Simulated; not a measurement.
KAs: how the energy converges with the cutoff

KAs, P1, a = 4.239 Å, b = 5.009 Å, c = 6.858 Å, α, β, γ = 89.8°, 88.8°, 90.2°. The program: PBEsol, PAW, cutoff varied, Γ-centred 8×6×4 mesh on 4 atoms, Gaussian smearing 0.10 eV; no spin polarisation. Single points at one geometry with displaced atoms, the cutoff alone changed; ΔE is the energy at zero smearing over the run at 600 eV. The runs up to 350 eV lie under the cutoff recommended for these PAW datasets.

```
cutoff (eV)  ΔE (meV/atom)
        200        2777.34
        250              ?
        300          38.33
        350           2.90
        420           0.42
```

Assume ΔE falls exponentially with the cutoff, fit y = ln ΔE against x, the cutoff in eV, to the other rows, and predict the missing value.

y = 7.929, 3.646, 1.065, -0.868. Means x = 317.5, y = 2.9430; Σ(Δx)² = 25675, ΣΔxΔy = -1050; the slope is their ratio. y = 15.93 − 0.04089 x, a factor of ten per 56 eV. At 250 eV this gives ΔE = 301.12 meV/atom. The run gave 401.11, a ratio of 0.75. Between neighbouring rows the decay runs from a factor of ten per 45 eV to one per 83 eV, so one exponential is only a rough guide. The fast fall gives way to a slow tail, so a fit to low cutoffs promises convergence too early.

Cost: 6 of the runs behind this (PBEsol single point; inputs of 4 atoms) took 4.1 to 15 s of wall time each (median 6.8 s), on 2 threads (processor not recorded). The program was a development build.
